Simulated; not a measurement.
Formation energy of Fe2As

Method: PBE with spin–orbit coupling; two-component spinors; PAW, 420 eV, Γ-centred 8×8×6 mesh, 0.05 eV Gaussian smearing. The datasets are the program's generated set soft_2.

The chain of runs began from a cell as deposited in COD, expanded in volume.

It takes space group P4/nmm (No. 129, tetragonal). Conventional cell: a = 3.673 Å, b = 3.673 Å, c = 5.767 Å, α = 90.00°, β = 90.00°, γ = 90.00°. Fe (site symmetry -4m2) is surrounded by 4 As at 2.39 Å and 8 Fe at 2.58 to 2.60 Å. Fe (site symmetry 4mm) has 5 As at 2.42 to 2.61 Å and 4 Fe at 2.58 Å as nearest neighbours. As (site symmetry 4mm) is surrounded by 9 Fe at 2.39 to 2.61 Å. (Shells end 15 % past the nearest neighbour.)

The elements were computed in their standard states with the same datasets, cutoff and functional. The compound's run is ferromagnetic, with site spin moments Fe 0.78, 2.38 μB. Total energies depend on the potentials used, so only differences within one code and one set of settings carry meaning.

Energy of the relaxed cell (6 atoms, smearing extrapolated to zero): -27635.621 eV. Elements, in eV/atom: Fe -4480.684, As -4856.264.

Task: What is the formation energy?

Result: [-27635.621 − (4 × -4480.684 + 2 × -4856.264)] / 6 = -0.06 eV/atom, or -6 kJ per mole of atoms.

The value is for 0 K, without zero-point energy. A negative value shows stability against the elements alone, not against other compounds or structures.

Site moments are of spin, integrated over Gaussian weights of 0.5 Å, which gives about a tenth less on f atoms than spheres do. Only parallel moments were tried, so the real magnetic order may be another.

The run behind this (6 atoms in its input, 3 SCF iterations) took 6 min on 4 threads of Arm Neoverse V2, with a peak memory of 2.5 GiB. Command: `dft run input.yaml --threads 4 --pin off --max-ram 7168MiB --backend cpu --events-out ev --progress --plain --runs-dir out`. The host was shared, and the program was a development build.
